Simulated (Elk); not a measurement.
# Pt (Fm-3m) in Elk: equation of state

How stiff is Pt in PBEsol, and what volume does it want? The cell is scaled to several volumes.

Program: Elk 11.2.3 (patched build). These are calculated values, not measurements. Logs are shortened: lines on timing, memory, paths and dates and some standing lists are left out, and cuts for length are marked.

### Step 1. Starting point

It takes space group Fm-3m (No. 225, cubic). The conventional cell has a = 3.922 Å, b = 3.922 Å, c = 3.922 Å, α = 90.00°, β = 90.00°, γ = 90.00°. Pt (site symmetry m-3m) has 12 Pt at 2.77 Å as nearest neighbours.

### Step 2. Equation of state, PBEsol, 14.18 Å³/atom (volume scaled by 0.94)

The input, elk.in:

```
tasks
  0

xctype
  22

rgkmax
  10.0

gmaxvr
  20.0

lmaxapw
  10

lmaxo
  8

nrmtscf
  1.5

nxlo
  2

lorbcnd
  .true.

nempty
  8

epspot
  1e-06

epsengy
  1e-05

maxscl
  120

stype
  3

swidth
  0.001837466

tforce
  .true.

sppath
  './'

avec
  0.00000000000 3.62991897803 3.62991897803
  3.62991897803 0.00000000000 3.62991897803
  3.62991897803 3.62991897803 0.00000000000

atoms
  1
  'Pt.in'
  1
  0.0000000000 0.0000000000 0.0000000000   0.000 0.000 0.000

ngridk
  12 12 12
```

The input, Pt.in:

```
 'Pt'                                       : spsymb
 'platinum'                                 : spname
  -78.0000                                  : spzn
   355605.4401                              : spmass
  0.226455E-06    2.4500    42.0382    700    : rminsp, rmt, rmaxsp, nrmt
  22                                        : nstsp
   1   0   1   2.00000  T                   : nsp, lsp, ksp, occsp, spcore
   2   0   1   2.00000  T
   2   1   1   2.00000  T
   2   1   2   4.00000  T
   3   0   1   2.00000  T
   3   1   1   2.00000  T
   3   1   2   4.00000  T
   3   2   2   4.00000  T
   3   2   3   6.00000  T
   4   0   1   2.00000  T
   4   1   1   2.00000  T
   4   1   2   4.00000  T
   4   2   2   4.00000  T
   4   2   3   6.00000  T
   4   3   3   6.00000  F
   4   3   4   8.00000  F
   5   0   1   2.00000  T
   5   1   1   2.00000  F
   5   1   2   4.00000  F
   5   2   2   4.00000  F
   5   2   3   5.00000  F
   6   0   1   1.00000  F
   1                                        : apword
    0.1500   0  F                           : apwe0, apwdm, apwve
   0                                        : nlx
   7                                        : nlorb
   0   2                                    : lorbl, lorbord
    0.1500   0  F                           : lorbe0, lorbdm, lorbve
    0.1500   1  F
   1   2                                    : lorbl, lorbord
    0.1500   0  F                           : lorbe0, lorbdm, lorbve
    0.1500   1  F
   2   2                                    : lorbl, lorbord
    0.1500   0  F                           : lorbe0, lorbdm, lorbve
    0.1500   1  F
   3   2                                    : lorbl, lorbord
    0.1500   0  F                           : lorbe0, lorbdm, lorbve
    0.1500   1  F
   3   2                                    : lorbl, lorbord
    0.1500   0  F                           : lorbe0, lorbdm, lorbve
   -2.5235   0  T
   1   2                                    : lorbl, lorbord
    0.1500   0  F                           : lorbe0, lorbdm, lorbve
   -1.9151   0  T
   2   2                                    : lorbl, lorbord
    0.1500   0  F                           : lorbe0, lorbdm, lorbve
   -0.2143   0  T
```

Potentials or basis: APW+lo converged.

Run with:

```
$ OMP_NUM_THREADS=2 elk
```

INFO.OUT:

```text
┌─────────────────────────┐
│ Elk code version 11.2.3 │
└─────────────────────────┘

All units are atomic (Hartree, Bohr, etc.)

┌─────────────────────────────────────────────────┐
│ Ground-state run starting from atomic densities │
└─────────────────────────────────────────────────┘

Lattice vectors :
   0.000000000       3.629918978       3.629918978
   3.629918978       0.000000000       3.629918978
   3.629918978       3.629918978       0.000000000

Reciprocal lattice vectors :
 -0.8654718391      0.8654718391      0.8654718391
  0.8654718391     -0.8654718391      0.8654718391
  0.8654718391      0.8654718391     -0.8654718391

Unit cell volume      :    95.65788843
Brillouin zone volume :    2.593097313

Muffin-tin inner radius fraction :   0.1000000000E-01

Nuclei treated as point charges

Species : 1 (Pt)
 parameters loaded from : Pt.in
 name : platinum
 nuclear charge    :   -78.00000000
 electronic charge :    78.00000000
 atomic mass :    355605.4401
 muffin-tin radius :    2.450000000
 number of radial points in muffin-tin :   1049
 inner part over the whole radius :   0.9951995301E-02
 number on inner part of muffin-tin    :    758
 approximate nuclear radius :   0.1029052813E-03
 number of mesh points to nuclear radius :    413
 atomic positions (lattice), magnetic fields (Cartesian) :
  1 :   0.00000000  0.00000000  0.00000000    0.00000000  0.00000000  0.00000000

Total number of atoms per unit cell :    1
Total muffin-tin volume :    61.60087235
 ratio of muffin-tin to unit cell volume :   0.6439706475

Spin treatment :
 spin-unpolarised

Number of Bravais lattice symmetries :   48
Number of crystal symmetries         :   48
Crystal has inversion symmetry
Real symmetric eigensolver will be used

k-point grid :     12    12    12
k-point offset :    0.000000000       0.000000000       0.000000000
k-point set is reduced with full crystal symmetry group
Total number of k-points :       72

Muffin-tin radius times maximum |G+k| :    10.00000000
 using average radius
Maximum |G+k| for APW functions       :    4.081632653
Maximum (1/2)|G+k|²                   :    8.329862557
[... 54 lines left out ...]
 Fermi                       :     0.30401327329085
 sum of occupied eigenvalues :     -11331.115462313
 electron kinetic            :      21094.595323241
 core electron kinetic       :      20276.627013509
 Coulomb                     :     -39184.887760987
 Coulomb potential           :     -31960.412681496
 nuclear-nuclear             :     -1921.1379804713
 electron-nuclear            :     -42613.594547992
 Madelung                    :     -23204.681420239
 xc potential                :     -465.29810405849
 exchange                    :     -346.43386321774
 correlation                 :     -5.3834913955324
 electron entropic           :    -0.49353055677161E-03
 total energy                :     -18442.110285889
[... 9 lines left out ...]
Charges :
 core                        :    48.00000000
 valence                     :    30.00000000
 interstitial                :    1.694532634
 muffin-tins (core leakage)
  species : 1 (Pt)
   atom 1                    :    76.30546737     (  0.1083536523E-02)
 total in muffin-tins        :    76.30546737
 total calculated charge     :    77.99937372
 total charge                :    78.00000000
 error                       :   0.6262816401E-03

┌─────────────────┐
│ Loop number : 2 │
└─────────────────┘

Energies :
 Fermi                       :     0.30563429204861
 sum of occupied eigenvalues :     -11331.094126700
 electron kinetic            :      21094.557437902
 core electron kinetic       :      20276.530656702
 Coulomb                     :     -39185.075610832
 Coulomb potential           :     -31960.283393705
 nuclear-nuclear             :     -1921.1379804713
 electron-nuclear            :     -42614.103119101
 Madelung                    :     -23204.933913979
 xc potential                :     -465.36817089661
 exchange                    :     -346.44249966095
 correlation                 :     -5.3835235051517
 electron entropic           :    -0.49293547054909E-03
 total energy                :     -18442.344689031
[... 9 lines left out ...]
Charges :
 core                        :    48.00000000
 valence                     :    30.00000000
 interstitial                :    1.691369377
 muffin-tins (core leakage)
  species : 1 (Pt)
   atom 1                    :    76.30863062     (  0.1081321027E-02)
 total in muffin-tins        :    76.30863062
 total calculated charge     :    77.99937571
 total charge                :    78.00000000
 error                       :   0.6242880796E-03

RMS change in Kohn-Sham potential (target) :   0.1459736562     (  0.1000000000E-05)
Absolute change in total energy (target)   :   0.2344031420     (  0.1000000000E-04)

[... 14 loops left out; their totals and residuals stand in TOTENERGY.OUT and RMSDVS.OUT ...]

┌──────────────────┐
│ Loop number : 17 │
└──────────────────┘

Energies :
 Fermi                       :     0.54587325751122
 sum of occupied eigenvalues :     -11315.506419918
 electron kinetic            :      21102.103938280
 core electron kinetic       :      20277.636859745
 Coulomb                     :     -39191.506597495
 Coulomb potential           :     -31953.702514690
 nuclear-nuclear             :     -1921.1379804713
 electron-nuclear            :     -42633.588859898
 Madelung                    :     -23214.655340150
 xc potential                :     -463.90784350824
 exchange                    :     -346.78669576328
 correlation                 :     -5.3844284416817
 electron entropic           :    -0.54355762887458E-03
 total energy                :     -18441.574326977
[... 9 lines left out ...]
Charges :
 core                        :    48.00000000
 valence                     :    30.00000000
 interstitial                :    1.532265793
 muffin-tins (core leakage)
  species : 1 (Pt)
   atom 1                    :    76.46773421     (  0.9851040010E-03)
 total in muffin-tins        :    76.46773421
 total calculated charge     :    77.99945461
 total charge                :    78.00000000
 error                       :   0.5453940155E-03

RMS change in Kohn-Sham potential (target) :   0.9257607848E-08 (  0.1000000000E-05)
Absolute change in total energy (target)   :   0.3334360372E-05 (  0.1000000000E-04)

Convergence targets achieved

┌──────────────────┐
│ Loop number : 18 │
└──────────────────┘

Energies :
 Fermi                       :     0.54587325451267
 sum of occupied eigenvalues :     -11315.506420083
 electron kinetic            :      21102.103938255
 core electron kinetic       :      20277.636859776
 Coulomb                     :     -39191.506597592
 Coulomb potential           :     -31953.702514816
 nuclear-nuclear             :     -1921.1379804713
 electron-nuclear            :     -42633.588860002
 Madelung                    :     -23214.655340184
 xc potential                :     -463.90784352137
 exchange                    :     -346.78669576376
 correlation                 :     -5.3844284416686
 electron entropic           :    -0.54355762903114E-03
 total energy                :     -18441.574327101
[... 9 lines left out ...]
Charges :
 core                        :    48.00000000
 valence                     :    30.00000000
 interstitial                :    1.532265792
 muffin-tins (core leakage)
  species : 1 (Pt)
   atom 1                    :    76.46773421     (  0.9851040014E-03)
 total in muffin-tins        :    76.46773421
 total calculated charge     :    77.99945461
 total charge                :    78.00000000
 error                       :   0.5453940156E-03

┌──────────────────────────────┐
│ Self-consistent loop stopped │
└──────────────────────────────┘

Warning : core states of species 1 leak from the muffin-tin :   0.9851040014E-03

Wrote STATE.OUT

Warning : forces can be off the total's slope at a low rgkmax or by a GGA

Forces :
 species :    1 (Pt)
  atom :    1
   Hellmann-Feynman          :    -0.00000000   -0.00000000   -0.00000000
   IBS                       :     0.00000000    0.00000000    0.00000000
   total force               :     0.00000000    0.00000000    0.00000000
   total magnitude           :     0.00000000
```

Run time: 26 s. Hardware: 2 threads of Arm Neoverse V1, shared host; peak memory 0.09 GiB.

Results:

```
Free energy                          : -501820.8020 eV
Band gap on the k mesh               : none (metal or under the smearing width)
Density of states at the Fermi level : 1.94 states/eV per cell
```

Caveat: some core charge leaks from the spheres.

### Step 3. Equation of state, PBEsol, 14.48 Å³/atom (volume scaled by 0.96)

elk.in, as its differences from that of step 2:

```diff
@@ -52,5 +52,5 @@
 avec
-  0.00000000000 3.62991897803 3.62991897803
-  3.62991897803 0.00000000000 3.62991897803
-  3.62991897803 3.62991897803 0.00000000000
+  0.00000000000 3.65548262991 3.65548262991
+  3.65548262991 0.00000000000 3.65548262991
+  3.65548262991 3.65548262991 0.00000000000
```

Pt.in is that of step 2.

Potentials or basis: APW+lo converged.

Run with:

```
$ OMP_NUM_THREADS=2 elk
```

It took 26 s on 2 threads of Arm Neoverse V1, shared host; peak memory 0.09 GiB.

Results (log left out):

```
Free energy                          : -501820.8323 eV
Band gap on the k mesh               : none (metal or under the smearing width)
Density of states at the Fermi level : 1.98 states/eV per cell
```

Caveat: some core charge leaks from the spheres.

### Step 4. Equation of state, PBEsol, 14.78 Å³/atom (volume scaled by 0.98)

elk.in, as its differences from that of step 3:

```diff
@@ -52,5 +52,5 @@
 avec
-  0.00000000000 3.65548262991 3.65548262991
-  3.65548262991 0.00000000000 3.65548262991
-  3.65548262991 3.65548262991 0.00000000000
+  0.00000000000 3.68069365171 3.68069365171
+  3.68069365171 0.00000000000 3.68069365171
+  3.68069365171 3.68069365171 0.00000000000
```

Pt.in is that of step 3.

Run with:

```
$ OMP_NUM_THREADS=2 elk
```

It took 26 s on 2 threads of Arm Neoverse V1, shared host; peak memory 0.09 GiB.

Results (log left out):

* Free energy: -501820.8488 eV
* Band gap on the k mesh: none (metal or under the smearing width)
* Density of states at the Fermi level: 2.00 states/eV per cell

Caveat: some core charge leaks from the spheres.

### Step 5. Equation of state, PBEsol, 15.38 Å³/atom (volume scaled by 1.02)

elk.in, as its differences from that of step 4:

```diff
@@ -52,5 +52,5 @@
 avec
-  0.00000000000 3.68069365171 3.68069365171
-  3.68069365171 0.00000000000 3.68069365171
-  3.68069365171 3.68069365171 0.00000000000
+  0.00000000000 3.73010483167 3.73010483167
+  3.73010483167 0.00000000000 3.73010483167
+  3.73010483167 3.73010483167 0.00000000000
```

Pt.in is that of step 4.

Run with:

```
$ OMP_NUM_THREADS=2 elk
```

Wall time 26 s (2 threads of Arm Neoverse V1, shared host); peak memory 0.09 GiB.

The run converged. Its results:

```
Free energy                          : -501820.8470 eV
Band gap on the k mesh               : none (metal or under the smearing width)
Density of states at the Fermi level : 2.05 states/eV per cell
```

Caveat: some core charge leaks from the spheres.

### Step 6. Equation of state, PBEsol, 15.68 Å³/atom (volume scaled by 1.04)

elk.in, as its differences from that of step 5:

```diff
@@ -52,5 +52,5 @@
 avec
-  0.00000000000 3.73010483167 3.73010483167
-  3.73010483167 0.00000000000 3.73010483167
-  3.73010483167 3.73010483167 0.00000000000
+  0.00000000000 3.75432697037 3.75432697037
+  3.75432697037 0.00000000000 3.75432697037
+  3.75432697037 3.75432697037 0.00000000000
```

Pt.in is that of step 5.

Potentials or basis: APW+lo converged.

Run with:

```
$ OMP_NUM_THREADS=2 elk
```

Run time: 27 s. Hardware: 2 threads of Arm Neoverse V1, shared host; peak memory 0.1 GiB.

Results (log left out):

| Quantity | Value |
| --- | --- |
| Free energy | -501820.8314 eV |
| Band gap on the k mesh | none (metal or under the smearing width) |
| Density of states at the Fermi level | 2.08 states/eV per cell |

Caveat: some core charge leaks from the spheres.

### Step 7. Equation of state, PBEsol, 15.98 Å³/atom (volume scaled by 1.06)

elk.in, as its differences from that of step 6:

```diff
@@ -52,5 +52,5 @@
 avec
-  0.00000000000 3.75432697037 3.75432697037
-  3.75432697037 0.00000000000 3.75432697037
-  3.75432697037 3.75432697037 0.00000000000
+  0.00000000000 3.77824052568 3.77824052568
+  3.77824052568 0.00000000000 3.77824052568
+  3.77824052568 3.77824052568 0.00000000000
```

Pt.in is that of step 6.

Run with:

```
$ OMP_NUM_THREADS=2 elk
```

Run time: 27 s. Hardware: 2 threads of Arm Neoverse V1, shared host; peak memory 0.1 GiB.

It converged, with:

```yaml
Free_energy: -501820.8075 eV
Band_gap_on_the_k_mesh: none (metal or under the smearing width)
Density_of_states_at_the_Fermi_level: 2.11 states/eV per cell
```

Caveat: some core charge leaks from the spheres.

### Step 8. Equation of state, PBEsol

This step only gathers the single runs of the series.

Results:

- Equilibrium volume: 15.05 Å³/atom
- Bulk modulus: 286 GPa
- Pressure derivative of the bulk modulus: 5.3

Energy against volume, from the lowest point:
| volume (Å³/atom) | energy (meV/atom) |
| --- | --- |
| 14.175 | 51.22 |
| 14.477 | 20.93 |
| 14.778 | 4.39 |
| 15.080 | 0.00 |
| 15.381 | 6.23 |
| 15.683 | 21.82 |
| 15.985 | 45.74 |
